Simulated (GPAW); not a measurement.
The system is ZnS (Wurtzite-2H).

```
Zn S
1.0
     3.81100    0.00000    0.00000
    -1.90550    3.30042    0.00000
     0.00000    0.00000    6.23400
Zn S
2 2
Direct
  0.66667 0.33333 0.50000
  0.33333 0.66667 0.00000
  0.66667 0.33333 0.88500
  0.33333 0.66667 0.38500
```

```yaml
Program: GPAW 26.7.0
Task: relaxation of cell and atoms
Functional: MS2
Potentials_or_basis: GPAW PAW data sets (gpaw-data 1.2.1)
Cutoff: 600 eV
Basis: pw
k_mesh: 6 × 6 × 3
Occupations: fermi-dirac, width 0.05 eV
Spin: no spin polarisation
```

At the start: pressure 0.3 GPa; volume 19.60 Å³/atom.

Problem. How do energy, volume and symmetry change on relaxing?

Solution. Over 5 steps the energy falls by 5.4 meV/atom and the volume is 19.65 Å³/atom (+0.2 %); space group P6_3mc (No. 186, to 0.05 Å).

Step by step:
```csv
step,energy change (eV),largest force (eV/Å),pressure (GPa),volume (Å³)
1,0.0000,0.3313,0.34,78.41
2,-0.0065,0.2830,0.26,78.45
3,-0.0211,0.0335,-0.03,78.62
4,-0.0215,0.0156,-0.01,78.60
5,-0.0216,0.0147,-0.01,78.60
```

Final structure:
```
Zn S
1.0
     3.81980    0.00000    0.00000
    -1.90990    3.30804    0.00000
     0.00000    0.00000    6.22001
Zn S
2 2
Direct
  0.66667 0.33333 0.50448
  0.33333 0.66667 0.00448
  0.66667 0.33333 0.88053
  0.33333 0.66667 0.38053
```

Caveat: the real-space grid changes only in steps as the cell moves; the PAW data sets were made with another functional, which shifts forces and pressure a little.

Timing: the MS2 cell relaxation behind this (4 atoms in its input) took 9.3 min (wall time) on one thread of Arm Neoverse V2. The host was shared, so the time is rough.
